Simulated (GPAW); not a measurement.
Crystal: HfB2.

```
Hf B
1.0
     3.14000    0.00000    0.00000
    -1.57000    2.71932    0.00000
     0.00000    0.00000    3.48000
Hf B
1 2
Cartesian
  0.0000 0.0000 0.0000
  1.5700 0.9064 1.7400
  0.0000 1.8129 1.7400
```

```yaml
Program: GPAW 26.7.0
Task: relaxation of cell and atoms
Functional: PBEsol
Dispersion: D4
Potentials_or_basis: PAW data sets generated in the run's folder for this functional
Cutoff: 800 eV
Basis: pw
k_mesh: 7 × 7 × 6
Occupations: fermi-dirac, width 0.05 eV
Spin: no spin polarisation
```

At the start: pressure -6.7 GPa; volume 9.90 Å³/atom.

Problem. Where does the relaxation end?

Solution. Over 6 steps the energy falls by 5.7 meV/atom and the volume is 9.65 Å³/atom (-2.6 %); space group P6/mmm (No. 191, to 0.05 Å).

Step by step:
| step | energy change (eV) | largest force (eV/Å) | pressure (GPa) | volume (Å³) |
| --- | --- | --- | --- | --- |
| 1 | 0.0000 | 0.0000 | -6.72 | 29.71 |
| 2 | -0.0066 | 0.0000 | -5.27 | 29.54 |
| 3 | -0.0165 | 0.0000 | 0.29 | 28.91 |
| 4 | -0.0166 | 0.0000 | 0.15 | 28.93 |
| 5 | -0.0171 | 0.0000 | -0.18 | 28.95 |
| 6 | -0.0171 | 0.0000 | -0.07 | 28.94 |

Final structure:
```yaml
crystal:
  lattice:
    - [3.12102, 0.00000, 0.00000]
    - [-1.56051, 2.70288, 0.00000]
    - [0.00000, 0.00000, 3.43056]
  atoms:
    - { symbol: Hf, position: [0.00000, 0.00000, 0.00000] }
    - { symbol: B, position: [0.66667, 0.33333, 0.50000] }
    - { symbol: B, position: [0.33333, 0.66667, 0.50000] }
```

Caveat: the real-space grid changes only in steps as the cell moves; pairwise dispersion overbinds metals, which lowers pressure and volume.

Cost: the PBEsol+D4 cell relaxation behind this (3 atoms in its input) took 2.4 min of wall time on one thread of Arm Neoverse V2. The host was shared with other jobs, which can slow a run.
